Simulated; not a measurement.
**K2PbS2O8: O-17 NMR of the central transition**

Cell: a COD entry whose atoms were relaxed with PBE, the cell held.

Space group R-3m:H (No. 166); a = 5.4764, c = 20.6012 Å, γ = 120.00°.

| site | Wyckoff | site symmetry | x | y | z |
| --- | --- | --- | --- | --- | --- |
| K | 6c | 3m | 0.0000 | 0.0000 | 0.7985 |
| Pb | 3a | -3m | 0.0000 | 0.0000 | 0.0000 |
| S | 6c | 3m | 0.0000 | 0.0000 | 0.5971 |
| O6 | 6c | 3m | 0.0000 | 0.0000 | 0.6692 |
| O8 | 18h | .m | 0.1487 | 0.8513 | 0.5722 |

One atom of each set is listed; the run and its k-mesh use a cell of 13 atoms with edges of 7.56, 7.56, 7.56 Å.

The numbers come from a DFT calculation (PBE, plane waves and PAW, scalar-relativistic, 420 eV cutoff, Γ-centred 5×5×5 k-points, Fermi–Dirac smearing 0.02 eV).

O-17 has I = 5/2 and Q = -25.58 mb (Pyykkö 2018); at 18.8 T its Larmor frequency is ν₀ = 108.6 MHz. Only the quadrupole interaction is simulated: positions count from each site's isotropic chemical shift, and J coupling is left out, as are shift anisotropy and dipolar coupling, which fast spinning averages.

Task: Simulate the second-order pattern (fast magic-angle spinning, Gaussian broadening 0.4 kHz) of site O8 (1 S at 1.50 Å; also 1 Pb at 2.62 Å, 3 K at 2.82–2.85 Å).

Result: The calculation gives C_Q = -8.19 MHz and η = 0.10, so ν_Q = 1.23 MHz and the centre of gravity lies at -34.3 ppm (-3.72 kHz).

```tsv
offset (kHz)	height
-9.675	0
-9.382	2
-9.088	5
-8.794	6
-8.501	7
-8.207	7
-7.913	7
-7.620	7
-7.326	7
-7.032	8
-6.738	8
-6.445	9
-6.151	25
-5.857	65
-5.564	87
-5.270	71
-4.976	57
-4.683	51
-4.389	49
-4.095	47
-3.802	47
-3.508	47
-3.214	49
-2.920	51
-2.627	55
-2.333	61
-2.039	74
-1.746	99
-1.452	100
-1.158	57
-0.865	11
-0.571	0
```

At O8 V_zz points along its bond to S (within 3°).

The database positions were far from equilibrium, so the relaxed structure may not be the compound's real one.

The relaxation (5 steps) took 55 s of wall time (55 s of CPU time) and 0.64 GiB at its peak, on 1 thread of Arm Neoverse V2 (aarch64; 8 cores open to the job, memory cap 2.5 GiB, no GPU), a shared host with a load of 0.3 a core.
